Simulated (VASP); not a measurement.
Crystal: LaCuSb2.

```
CELL_PARAMETERS angstrom
4.39655 0.00000 0.00000
0.00000 4.39655 0.00000
0.00000 0.00000 10.37949
ATOMIC_POSITIONS crystal
La 0.00000 0.50000 0.75071
La 0.50000 0.00000 0.24929
Cu 0.50000 0.50000 0.50000
Cu 0.00000 0.00000 0.50000
Sb 0.50000 0.50000 0.00000
Sb 0.00000 0.00000 0.00000
Sb 0.00000 0.50000 0.35664
Sb 0.50000 0.00000 0.64336
```

The cell is a database's computed one.

| Quantity | Value |
| --- | --- |
| Program | VASP 6.6.1 |
| Task | relaxation of cell and atoms |
| Functional | PBEsol |
| Potentials or basis | VASP PAW PBE potentials, release 64 (La, Cu, Sb) |
| Cutoff | 600 eV |
| k mesh | 8 × 8 × 4 |
| Occupations | methfessel-paxton, width 0.1 eV |
| Spin | no spin polarisation |

At the start: pressure -2.8 GPa; volume 25.08 Å³/atom.

Q: How do energy, volume and symmetry change on relaxing?

A: Over 17 steps the energy falls by 11.3 meV/atom and the volume is 24.04 Å³/atom (-4.1 %); space group P4/nmm (No. 129, to 0.05 Å).

The path:
```
step  energy change (eV)  largest force (eV/Å)  pressure (GPa)  volume (Å³)
   1              0.0000                0.2429           -2.79       200.63
   2             -0.0458                0.3888            2.19       188.23
   3             -0.0742                0.2972            0.12       192.80
   4             -0.0834                0.1924            0.06       192.67
   5             -0.0891                0.0294            0.01       192.47
   6             -0.0902                0.0129           -0.04       192.53
   7             -0.0906                0.0244           -0.12       192.59
   8             -0.0906                0.0161           -0.17       192.58
   9             -0.0903                0.0240            0.27       191.60
  10             -0.0907                0.0209            0.01       192.20
  11             -0.0907                0.0210            0.02       192.22
  12             -0.0907                0.0194           -0.07       192.40
  13             -0.0907                0.0201            0.00       192.26
  14             -0.0907                0.0194            0.05       192.25
  15             -0.0907                0.0114           -0.12       192.50
  16             -0.0907                0.0178           -0.03       192.32
  17             -0.0908                0.0069            0.00       192.31
```

Final structure:
```
La Cu Sb
1.0
     4.33939    0.00000    0.00000
     0.00000    4.33939    0.00000
     0.00000    0.00000   10.21277
La Cu Sb
2 2 4
Cartesian
  0.0000 2.1697 7.6355
  2.1697 0.0000 2.5773
  2.1697 2.1697 5.1064
  0.0000 0.0000 5.1064
  2.1697 2.1697 0.0000
  0.0000 4.3394 0.0000
  0.0000 2.1697 3.5959
  2.1697 0.0000 6.6169
```

Caveat: the PAW data sets were made with another functional, which shifts forces and pressure a little.

The PBEsol cell relaxation behind this (8 atoms in its input) took 58 min (wall time) on 2 MPI ranks of Intel Xeon Platinum 8488C (Sapphire Rapids). Command: `mpirun -np 2 vasp_std > vasp.out`. The host was shared, so the time is rough.
